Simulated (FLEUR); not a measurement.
LaN:

```
La N
1.0
     4.45848    0.00000    0.00000
     0.00000    4.45848    0.00000
     0.00000    0.00000    3.75611
La N
2 2
Direct
  0.00000 0.50000 0.73851
  0.50000 0.00000 0.26149
  0.00000 0.00000 0.00000
  0.50000 0.50000 0.00000
```

The cell comes from a database or a generator and needn't be the stable form of this composition.

Base run:

| Item | Value |
| --- | --- |
| Program | FLEUR MaX-R8.1 (later development tree) |
| Functional | PBEsol |
| Potentials or basis | all-electron |
| Basis | FLAPW |
| Kmax | 4.29 1/bohr |
| k mesh | 6 × 6 × 7 |
| Occupations | fermi-dirac, width 0.05 eV |
| Spin | no spin polarisation |

Its results: band gap on the k mesh 1.62 eV, indirect (least direct gap 1.90 eV).

Task: The run is repeated on the same cell with these changes: functional from PBEsol to r2SCAN. What comes out?

Result: Band gap on the k mesh 1.99 eV, indirect (least direct gap 2.27 eV).

r2SCAN gives the wider gap, since meta-GGAs in the generalised Kohn-Sham scheme recover part of the derivative discontinuity.

Caveats: spin-orbit coupling is left out, which moves the levels of the heavy elements; the meta-GGA is that of a development version, with a GGA for the radial functions and cores and without core tails (some runs).

Wall times with 4 atoms in the input: PBEsol band structure, 1.8 min; r2SCAN band structure, 2 min. They ran on 4 MPI ranks of Intel Xeon at 2.5 GHz (Skylake/Cascade Lake). Launch command: `inpgen -f crystal.txt -profile fastHighL; mpirun -n 4 fleur_MPI -pe_per_kpt 1; mpirun -n 4 fleur_MPI -pe_per_kpt 1 (bands)`. This isn't a like-for-like benchmark. The hosts were shared, so the times are rough.
